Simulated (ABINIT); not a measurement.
The system is SmS.

```
Sm S
1.0
     0.00000    2.94000    2.94000
     2.94000    0.00000    2.94000
     2.94000    2.94000    0.00000
Sm S
1 1
Direct
  0.50000 0.50000 0.50000
  0.00000 0.00000 0.00000
```

```yaml
Program: ABINIT 10.8.3 (patched build)
Task: relaxation of cell and atoms
Functional: LDA
Potentials_or_basis: JTH PAW LDA v2.0
Cutoff: 544 eV
k_mesh: 6 × 6 × 6
Occupations: fermi-dirac, width 0.05 eV
Spin: collinear spin, ferromagnetic start
Starting_moments: "[5.0, 0.0] μB"
```

At the start: pressure -7.5 GPa; volume 25.41 Å³/atom.

Question: Where does the relaxation end?

Answer: Over 6 steps the energy falls by 86.4 meV/atom and the volume is 22.16 Å³/atom (-12.8 %); space group Fm-3m (No. 225, to 0.05 Å); moment 5.77 μB per cell.

The path:
```tsv
step	energy change (eV)	largest force (eV/Å)	pressure (GPa)	volume (Å³)
1	0.0000	0.0000	-7.55	50.82
2	-0.0514	0.0000	-6.58	49.66
3	-0.1672	0.0000	1.80	43.31
4	-0.1726	0.0000	-0.30	44.49
5	-0.1727	0.0000	-0.01	44.32
6	-0.1727	0.0000	0.00	44.31
```

Final structure:
```
Sm S
1.0
     0.00000    2.80865    2.80865
     2.80865    0.00000    2.80865
     2.80865    2.80865    0.00000
Sm S
1 1
Direct
  0.50000 0.50000 0.50000
  0.00000 0.00000 0.00000
```

Caveat: the magnetic or orbital state may not be the lowest; the volume moved by -13 % from the deposited cell, more than functionals usually miss; without U or exact exchange the f levels are misplaced, which can close gaps and shift moments and volumes.

A run of the LDA cell relaxation behind this (2 atoms in its input) took 2 min (wall time) on 4 MPI ranks of Arm Neoverse V1. Command: `mpirun --bind-to none -np 4 abinit run.abi > log 2>&1`. The host was shared with other jobs, which can slow a run.
